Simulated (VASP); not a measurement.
The system is BaMg2Sb2.

```
Ba Sb Mg
1.0
     4.77000    0.00000    0.00000
    -2.38500    4.13094    0.00000
     0.00000    0.00000    8.10000
Ba Sb Mg
1 2 2
Direct
  0.00000 0.00000 0.00000
  0.66667 0.33333 0.73200
  0.33333 0.66667 0.26800
  0.66667 0.33333 0.37530
  0.33333 0.66667 0.62470
```

* Program: VASP 6.6.1
* Task: single point
* Functional: PBE
* Potentials or basis: VASP PAW PBE potentials, release 64 (Ba_sv, Sb, Mg)
* Cutoff: 520 eV
* k mesh: 7 × 7 × 4
* Occupations: fermi-dirac, width 0.05 eV
* Spin: no spin polarisation

On this cell: pressure 1.4 GPa; largest force 0.059 eV/Å; band gap on the k mesh 0.86 eV, indirect (least direct gap 1.54 eV).

The same run follows on a disturbed copy (atoms moved at random, drawn with an rms of 0.05 Å):

```xyz
5
Lattice="4.7700 0.0000 0.0000 -2.3850 4.1309 0.0000 0.0000 0.0000 8.1000" Properties=species:S:1:pos:R:3 pbc="T T T"
Ba    0.0033   -0.0583    0.0249
Sb    2.3641    1.3911    5.9231
Sb    0.0347    2.7487    2.1991
Mg    2.4177    1.4730    2.9729
Mg   -0.0314    2.7349    5.0694
```

Question: What does the disturbed cell give?

Answer: The energy moves by +9.6 meV/atom; pressure 1.5 GPa; largest force 0.522 eV/Å; band gap on the k mesh 0.72 eV, indirect (least direct gap 1.44 eV).

Forces in eV/Å, atoms in the order of the input:
```
Ba   0.015  0.169 -0.180
Sb   0.002 -0.181  0.023
Sb  -0.063  0.271 -0.251
Mg  -0.023 -0.394  0.342
Mg   0.068  0.135  0.066
```

Stress tensor (GPa, compression positive):
```
 1.91  0.07 -0.07
 0.07  1.16 -0.20
-0.07 -0.20  1.47
```

Caveats: spin-orbit coupling is left out, which moves the levels of the heavy elements; an odd mesh through Γ misses points on the zone boundary, where band edges often lie.

Time and hardware: of two timed runs behind this (PBE single point; inputs of 5 atoms), the shorter took 78 s of wall time and the longer 4.6 min, on one MPI rank of Intel Xeon Platinum 8259CL (Skylake/Cascade Lake). Launch command: `mpirun -np 1 vasp_std > vasp.out`. The hosts were shared with other jobs.
